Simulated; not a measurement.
## How much do the gradients of K3SiF7 depend on the method?

Cell: a Materials Project structure (computed, not necessarily an observed phase), taken as it stands.

Space group P4/mbm (No. 127); a = 7.6098, c = 5.5061 Å.

| site | Wyckoff | site symmetry | x | y | z |
| --- | --- | --- | --- | --- | --- |
| K1 | 4h | m.2m | 0.3076 | 0.8076 | 0.5000 |
| K5 | 2a | 4/m.. | 0.5000 | 0.5000 | 0.0000 |
| Si | 2d | m.mm | 0.0000 | 0.5000 | 0.0000 |
| F9 | 8k | ..m | 0.1104 | 0.6104 | 0.7800 |
| F17 | 2b | 4/m.. | 0.0000 | 0.0000 | 0.5000 |
| F19 | 4g | m.2m | 0.6573 | 0.1573 | 0.0000 |

One atom of each set is listed.

First run. Level of theory: DFT, PBE, plane waves and PAW, scalar-relativistic, 420 eV cutoff, Γ-centred 3×3×4 k-points, Fermi–Dirac smearing 0.02 eV.

```tsv
site	V_zz (10²¹ V/m²)	η
K1	-0.21	0.75
K5	-1.61	0.00
Si	0.26	0.62
F9	11.38	0.10
F17	0.44	0.00
F19	10.41	0.04
```

Second run. The same atoms and settings, except that the functional is r2SCAN and the cutoff is 500 eV.

Task: What does the second run give?

Result: 

```csv
site,V_zz,η,change of V_zz
K1,-0.24,0.95,-0.03
K5,-1.76,0.00,-0.15
Si,0.25,0.60,-0.01
F9,11.39,0.11,+0.01
F17,0.39,0.00,-0.05
F19,10.49,0.05,+0.08
```

The largest change of V_zz is on K5, from -1.61 to -1.76. In per cent, |V_zz| changes by +9 on K, 0 to +1 on F (all sites that start above 0.5). Where |V_zz| stays above 0.1, η moves most on K1, from 0.75 to 0.95.

For the first run: The largest force is 0.3 eV/Å, so the atoms aren't at the calculated equilibrium and relaxing them would move these values.

Time and hardware: of two timed runs behind this (inputs of 22 atoms), the shorter needed 53 s of wall time and the longer 1.9 min, on one thread of Arm Neoverse N1. Launch command: `dft run input.yaml --threads 1 --pin off --max-ram 2560MiB --backend cpu --events-out ev --progress --plain --runs-dir out`. The hosts were shared, so the times are rough. The program was a development build.
